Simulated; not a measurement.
## From barrier to diffusion: Ag in SnO2

Level of theory: DFT PBE, scalar-relativistic, plane waves, PAW. (420 eV cutoff, 3×3×3 k-mesh, Gaussian smearing of 0.02 eV, no spin polarisation)

Host crystal, relaxed:

```
CELL_PARAMETERS angstrom
4.82652 0.00000 0.00000
0.00000 4.82837 0.00000
0.00000 0.00000 3.23817
ATOMIC_POSITIONS crystal
Sn 0.50000 0.50000 0.50000
Sn 0.00000 0.00000 0.00000
O 0.30650 0.30666 0.00000
O 0.80650 0.19334 0.50000
O 0.19350 0.80666 0.50000
O 0.69350 0.69334 0.00000
```

In a supercell of 12 host sites with charge +1, interstitial Ag hops to an equivalent place, moving 1.58 Å. Climbing-image nudged elastic band at fixed cell; the order of the saddle wasn't checked, and the small cell leaves errors of about a tenth of an eV.

```
image path (Å) E − E(0) (eV)
    0      0.00          0.000
    1      0.35          0.045
    2      0.69          0.132
    3      1.04          0.177
    4      1.39          0.132
    5      1.74          0.045
    6      2.08          0.000
```

Problem. What are the barriers forward and back, and what attempt frequency does the shape suggest?

Solution. Forward 0.18 eV, back 0.18 eV, the ends being level. For a sinusoidal profile E_b sin²(πx/l), with the Ag atom alone moving, ν = (1/l)√(E_b/2m) = 1.8×10¹² s⁻¹, within an order of magnitude of the customary 10¹³ s⁻¹; a true prefactor needs the vibrations at the minimum and at the saddle.

Problem. With ν = 10¹³ s⁻¹, give the forward jump rate along this one path, the wait 1/k for that jump, the diffusivity D ≈ l²k and the distance √(Dt) covered in an hour at 300, 600 and 1000 K, taking the host as solid throughout.

Solution. k = ν exp(−E_b/k_BT):
| T (K) | k (1/s) | wait (s) | D (cm²/s) | √(Dt) in 1 h (nm) |
| --- | --- | --- | --- | --- |
| 300 | 1.1×10¹⁰ | 9.5×10⁻¹¹ | 2.6×10⁻⁶ | 9.7×10⁵ |
| 600 | 3.3×10¹¹ | 3.1×10⁻¹² | 8.1×10⁻⁵ | 5.4×10⁶ |
| 1000 | 1.3×10¹² | 7.8×10⁻¹³ | 3.2×10⁻⁴ | 1.1×10⁷ |

D = l²k holds for six equivalent jumps in three dimensions (z l²k/6) and is a scale otherwise. Long-range transport needs a connected net of such jumps, and traps slow it. D is that of an interstitial already there. An error of 0.1 eV in the barrier changes k by a factor of 48 at 300 K and 3.2 at 1000 K.

Cost: 1 run of about 5.7 core-minutes, on Arm Neoverse V2 (shared hosts).